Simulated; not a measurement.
The system is ThSi2.

```
Th Si
1.0
     3.98500    0.00000    0.00000
    -1.99250    3.45111    0.00000
     0.00000    0.00000    4.22000
Th Si
1 2
Cartesian
  0.0000 0.0000 0.0000
  1.9925 1.1504 2.1100
  0.0000 2.3007 2.1100
```

Base run:

```yaml
Program: an electronic-structure code
Functional: LDA
Potentials_or_basis: all-electron LAPW, scalar-relativistic
Cutoff: 212 eV (chosen from the basis error)
Basis_error_allowed: 0.002 eV/atom
k_mesh: 8 × 8 × 6
Occupations: fermi-dirac, width 0.05 eV
Spin: no spin polarisation
Hubbard_terms: Th f U = 5 eV
```

Its results: band gap on the k mesh none (metal or under the smearing width); pressure 5.4 GPa.

Problem. The run is repeated on the same cell with these changes: hubbard terms from Th f U = 5 eV to Th f U = 2 eV. What comes out?

Solution. Band gap on the k mesh none (metal or under the smearing width); pressure 2.9 GPa.

Caveats: U is the effective U less J, on atomic orbitals that reach past the spheres; spin-orbit coupling is left out, which moves the levels of the heavy elements; U without spin polarisation on a metal has little footing; the U is typed as a test and isn't derived for this compound.

Run times: of two timed runs behind this (LDA+U single point; inputs of 3 atoms), the shorter took 4.6 s of wall time and the longer 4.7 s, on 4 threads of AMD EPYC 7R13 (Zen 3). The hosts were shared with other jobs. The program was a development build.
